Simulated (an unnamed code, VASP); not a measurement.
# Cross-check of In3Ga13O24 (Ga1.6In0.4O3, monoclinic beta-Ga2O3 type) between VASP and the unnamed code, part 2 of 2

Wanted: the spread between two codes on one cell, functional and k mesh. The cell is invented: As first built, before any earlier steps moved the atoms or strained the cell (in the runner's words): 1x2x1 conventional cells of the Ga2O3 type (40 atoms: 24 O, 13 Ga, 3 In); Ga/In share their sites, the best of 600 random draws by like-pair counts in two shells; start lattice of Ga2O3; atoms moved at random by 0.02 A. It may not be a known or stable phase. Of the first pair: The structure shown is the start of the unnamed-code relaxation below; VASP solves that cell, so the two are compared at the walk's first step.

VASP 6.6.1 and the unnamed code.

So far. Step 3 (VASP: single point, PBE, start cell, pair 1): The run ends at a pressure of 0.64 GPa, with forces up to 0.038 eV/Å.

### 4. Differences

Known differences besides the potentials themselves: the cutoff is 420 eV in the unnamed code and 520 eV in VASP (PREC = Accurate, projectors in real space). Total energies have different zeros and are not compared.

The largest component of a force difference here is 34 meV/Å.

### 5. The unnamed code: relaxation, PBE

This run makes the geometry at which the two programs are then compared.

The structure compared here is the end of the unnamed-code relaxation.

This is the run of step 2 again, met here at its other cell.

### 6. VASP: single point, PBE, relaxed cell, pair 2

The same cell, functional, mesh and smearing now go to VASP, with its own data sets.

The input, INCAR:

```
SYSTEM = In3Ga13O24
PREC = Accurate
ENCUT = 600
EDIFF = 1E-06
NELM = 120
ISMEAR = -1
SIGMA = 0.01
LREAL = Auto
ALGO = Normal
GGA = PE
NBANDS = 204
LORBIT = 11
LWAVE = .FALSE.
LCHARG = .FALSE.
ISIF = 2
ISYM = 0
LASPH = .TRUE.
GGA_COMPAT = .FALSE.
EFERMI = MIDGAP
KPAR = 2
```

The input, POSCAR:

```
In3Ga13O24
1.0
   12.6683930000     -0.0022190000      0.0322490000
   -0.0011020000      6.3066990000      0.0007070000
   -1.4226910000      0.0009130000      5.7924440000
O Ga In
24 13 3
Direct
    0.1571900000      0.0023400000      0.1042000000
    0.3401400000      0.2700500000      0.9045200000
    0.1588800000      0.0061200000      0.5493400000
    0.3233200000      0.2630400000      0.4250500000
    0.5061700000      0.0195400000      0.2606000000
    0.0026200000      0.2502400000      0.7427900000
    0.6818300000      0.2503500000      0.1292500000
    0.8412200000      0.9970500000      0.8908800000
    0.6880900000      0.2488200000      0.5605600000
    0.8310500000      0.9907700000      0.4387400000
    0.9906200000      0.2496400000      0.2511400000
    0.5063700000      0.9844400000      0.7418500000
    0.1525900000      0.4974500000      0.1063000000
    0.3191000000      0.7335400000      0.8889200000
    0.1676000000      0.4885300000      0.5611000000
    0.3117900000      0.7371500000      0.4327700000
    0.5122900000      0.4789600000      0.2757800000
    0.0048400000      0.7476400000      0.7445500000
    0.6633200000      0.7494100000      0.1158600000
    0.8391800000      0.5007000000      0.8902300000
    0.6784700000      0.7487100000      0.5715700000
    0.8320300000      0.5082100000      0.4390300000
    0.9934800000      0.7491400000      0.2527300000
    0.4959800000      0.5262100000      0.7427800000
    0.0839100000      0.9996200000      0.7910000000
    0.4147800000      0.2549500000      0.2130600000
    0.1507700000      0.2515300000      0.3075500000
    0.9102100000      0.9983500000      0.2052200000
    0.6678700000      0.0026500000      0.3205300000
    0.8462600000      0.2488300000      0.6943300000
    0.0872900000      0.4982900000      0.7912600000
    0.1510600000      0.7492500000      0.3003300000
    0.3327500000      0.5043300000      0.6818700000
    0.5953700000      0.7506900000      0.8001000000
    0.9101800000      0.5003400000      0.2032300000
    0.6704200000      0.4973400000      0.3226400000
    0.8449100000      0.7490000000      0.6869700000
    0.3346500000      0.0017100000      0.6846800000
    0.5923000000      0.2603000000      0.7974400000
    0.4174200000      0.7442400000      0.2132300000
```

The input, KPOINTS:

```
Points of the shifted mesh
4
Reciprocal
 0.0000000000  0.2500000000  0.2500000000 1
 0.0000000000  0.2500000000  0.7500000000 1
 0.0000000000  0.7500000000  0.2500000000 1
 0.0000000000  0.7500000000  0.7500000000 1
```

PAW data sets: O, Ga_d and In_d (PBE family, release 64).

Command:

```
> mpirun -np 4 vasp_std
```

Numbers of over 12 decimals in the logs are rounded to 6 here.

The log of the run:

```text
[... set-up lines as in an earlier step ...]
 entering main loop
       N       E                     dE             d eps       ncg     rms          rms(c)
DAV:   1     0.781791253312E+04    0.78179E+04   -0.14247E+05  1688   0.328E+03
DAV:   2     0.194369654733E+04   -0.58742E+04   -0.55130E+04  1632   0.101E+03
DAV:   3     0.384072624030E+02   -0.19053E+04   -0.17898E+04  2040   0.383E+02
DAV:   4    -0.245989114645E+03   -0.28440E+03   -0.27710E+03  1936   0.153E+02
[...]
DAV:  17    -0.234232282707E+03    0.19142E-05   -0.85756E-05  2416   0.561E-02    0.211E-02
DAV:  18    -0.234232279336E+03    0.33710E-05   -0.37891E-05  2216   0.564E-02    0.919E-03
DAV:  19    -0.234232278858E+03    0.47796E-06   -0.34487E-06  1392   0.284E-02
   1 F= -.23423228E+03 E0= -.23423228E+03  d E =0.000000E+00
```

From OUTCAR (step 6):

```text
  Total        1.1016005      1.1481225      0.8169910      0.0131329      0.0120539      0.0990901
  in kB        3.8113409      3.9722989      2.8266429      0.0454376      0.0417045      0.3428339
  external PRESSURE =       3.5367609 kB  Pullay stress =       0.0000000 kB

 POSITION                                       TOTAL-FORCE (eV/Angst)
 -----------------------------------------------------------------------------------
      1.84310      0.01450      0.60864         0.019224      0.007298     -0.005612
      3.02188      1.70320      5.25054        -0.011725     -0.007153      0.009588
      1.23121      0.03875      3.18715        -0.000684     -0.004725     -0.011746
      3.49094      1.65858      2.47269         0.012098     -0.001091      0.014763
      6.04159      0.12235      1.52585        -0.001371      0.003692      0.004472
     -1.02385      1.57886      4.30283         0.007216     -0.001070     -0.000264
      8.45353      1.57749      0.77084         0.029940     -0.000587     -0.002766
      9.38836      6.28704      5.18821        -0.017981     -0.003407      0.007382
      7.91922      1.56822      3.26938        -0.022677      0.001740     -0.001630
      9.90278      6.24704      2.56888         0.020072      0.004953      0.019050
     12.19199      1.57244      1.48684        -0.005901     -0.000394      0.002312
      5.35839      6.20812      4.31415        -0.013615     -0.008280     -0.009789
      1.78129      3.13703      0.62101         0.013959     -0.005293     -0.010364
      2.77702      4.62632      5.15983        -0.029718      0.006084     -0.003819
[...]
-----------------------------------------------------------------------------------
    total drift:                                0.001689     -0.018650     -0.009531

  FREE ENERGIE OF THE ION-ELECTRON SYSTEM (eV)
  ---------------------------------------------------
  free  energy   TOTEN  =      -234.2322788576 eV

  energy  without entropy=     -234.2322788576  energy(sigma->0) =     -234.23227886

[... 1 part as in an earlier step ...]

[... 2 further parts left out ...]
[key lines of the parts left out:]
E-fermi :   5.1985
```

The run ends at a pressure of 0.35 GPa, with forces up to 0.031 eV/Å.

### 7. Comparison

What differs besides the data sets and the points named for the pairs above, as far as they apply: the cutoff is 420 eV in the unnamed code and 600 eV in VASP (PREC = Accurate, projectors in real space); the unnamed code's pressure holds a Pulay correction, VASP's none. Total energies have different zeros and are not compared.

Both answers:

```csv
quantity,unnamed code,VASP,difference
pressure (GPa),-0.02,0.35,-0.37
gap on the k mesh (eV),3.129,3.115,+0.014
```

The largest component of a force difference here is 32 meV/Å. A gap on the mesh is an upper bound, since the band edges may lie between its points.

### 8. What came out

```yaml
r_m_s_force_difference_single_point_pbe_start_cell_pair_1: 10 meV/Å
difference_in_gap_on_the_k_mesh_single_point_pbe_relaxed_cell_pair_2: 0.014 eV
r_m_s_force_difference_single_point_pbe_relaxed_cell_pair_2: 9.2 meV/Å
```

What this shows: The r.m.s. force difference is 10 meV/Å (single point, PBE, start cell, pair 1), within the 12 meV/Å picked in this series as the mark of a large difference. Such differences can come from data sets, numerical settings and the points named under the comparisons, not from the functional's error against experiment.

[Lines on the potential files, build, host, timing and source positions are cut from VASP's logs without a mark.]

[Logs are printed without paths, hosts, clocks, repeated set-up lines and the standing remarks that a program may print on its own settings, such as how far it seeks lower states.]

[Hosts, paths, dates, database ids (printed as entryN), source tags and the programs' standing remarks are cut or masked in the printed files.]

[VASP runs that did not converge can be left out without a line of their own.]
